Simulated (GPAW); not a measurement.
## SbAs in GPAW: the effect of target pressure

Crystal: SbAs.

```xyz
2
Lattice="2.0327 1.1736 3.7166 -2.0327 1.1736 3.7166 0.0000 -2.3472 3.7166" Properties=species:S:1:pos:R:3 pbc="T T T"
Sb    0.0000    0.0000    8.5954
As    0.0000    0.0000    2.5544
```

The cell is a database's computed one.

Alike in all runs:

| Item | Value |
| --- | --- |
| Program | GPAW 26.7.0 |
| Task | relaxation of cell and atoms |
| Functional | PBE |
| Potentials or basis | GPAW PAW data sets (gpaw-data 1.2.1) |
| Cutoff | 600 eV |
| Basis | pw |
| k mesh | 8 × 8 × 8 |
| Occupations | fermi-dirac, width 0.05 eV |
| Spin | no spin polarisation |

Each run relaxes the cell or the atoms first.

```tsv
target pressure	target pressure	relaxed volume (Å³/atom)
5 GPa	5 GPa	?
10 GPa	10 GPa	22.61
20 GPa	20 GPa	20.51
30 GPa	30 GPa	19.27
```

Q: What does the run with target pressure 5 GPa give?

A: Relaxed volume 24.12 Å³/atom.

Worked out: A straight line through the other rows of the relaxed volume, of slope -0.167 Å³/atom per GPa, extrapolates to 23.30 Å³/atom, against the run's 24.12.

Caveats: the real-space grid changes only in steps as the cell moves; the volume moved by over 15 % at a fixed basis, so the end points are rough (some runs).

Timing: 4 timed runs behind this (PBE cell relaxation; inputs of 2 atoms) took 6.2 to 9.1 min of wall time each, on one thread of Arm Neoverse N1 or Arm Neoverse V2. The hosts were shared, so the times are rough.
